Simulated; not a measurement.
Runs of the program on TlBr. It takes space group Pm-3m (No. 221, cubic). Conventional cell: a = 3.980 Å, b = 3.980 Å, c = 3.980 Å, α = 90.00°, β = 90.00°, γ = 90.00°. Tl (site symmetry m-3m) has 8 Br at 3.45 Å as nearest neighbours. Br (site symmetry m-3m) is surrounded by 8 Tl at 3.45 Å.

```tsv
task	level	potentials or basis	spin	cell	k mesh	cutoff (eV)	smearing	basis error allowed	gap on the mesh (eV)	pressure (GPa)
phonons	PBE	all-electron LAPW, scalar-relativistic	off	as given	5 × 5 × 5	147	fermi-dirac 0.05 eV	0.001 eV/atom	(a)	-
band structure	PBEsol	all-electron LAPW, relativistic spinors	SOC, no magnetisation	as given	5 × 5 × 5	136	fermi-dirac 0.05 eV	0.001 eV/atom	-	(b)
single point	PBE	all-electron LAPW, scalar-relativistic	off	as given	4 × 4 × 4	114	fermi-dirac 0.03 eV	0.004 eV/atom	1.85	1.4
single point	PBE	all-electron LAPW, scalar-relativistic	off	as given	7 × 7 × 7	136	gaussian 0.017 eV	0.001 eV/atom	2.29	1.2
single point	PBE	all-electron LAPW, scalar-relativistic	off	as given	7 × 7 × 7	136	gaussian 0.016 eV	0.001 eV/atom	2.29	1.2
relaxation of cell and atoms	BLYP	all-electron LAPW, scalar-relativistic	off	relaxed	7 × 7 × 7	-	fermi-dirac 0.05 eV	0.001 eV/atom	2.53	0.0
single point	PBE	all-electron LAPW, scalar-relativistic	off	as given	7 × 7 × 7	136	gaussian 0.021 eV	0.001 eV/atom	2.29	1.2
band structure	revPBE	all-electron LAPW, scalar-relativistic	off	as given	7 × 7 × 7	136	fermi-dirac 0.05 eV	0.001 eV/atom	-	2.7
```

Task: Fill in the values left out.

Result: (a) 2.62; (b) -1.4.

Caveats: spin-orbit coupling is left out, which as a rule narrows the gap of such compounds by several tenths of an eV (some runs); an odd mesh through Γ misses points on the zone boundary, where band edges often lie (some runs); spin-orbit coupling is left out, which moves the levels of the heavy elements (some runs).

A k mesh can miss the band edges, and rows without SOC leave out spin-orbit coupling on Br, Tl.

The runs don't all hold the same shells in valence.

Wall-clock times: PBE single point (4 runs, 2 atoms), 3 to 6 s each; revPBE band structure (2 atoms), 9.8 s; PBE phonon run, 18 s; BLYP cell relaxation (2 atoms), 21 s; PBEsol band structure with spin-orbit coupling (2 atoms), 58 s. They ran on one thread of Arm Neoverse V1 or Intel Xeon Platinum 8375C (Ice Lake). Launch command: `dft run input.yaml --threads 1 --pin off --max-ram 3072MiB --backend cpu --events-out ev --progress --plain --runs-dir out`. This isn't a like-for-like benchmark. The hosts were shared, and the program was a development build.
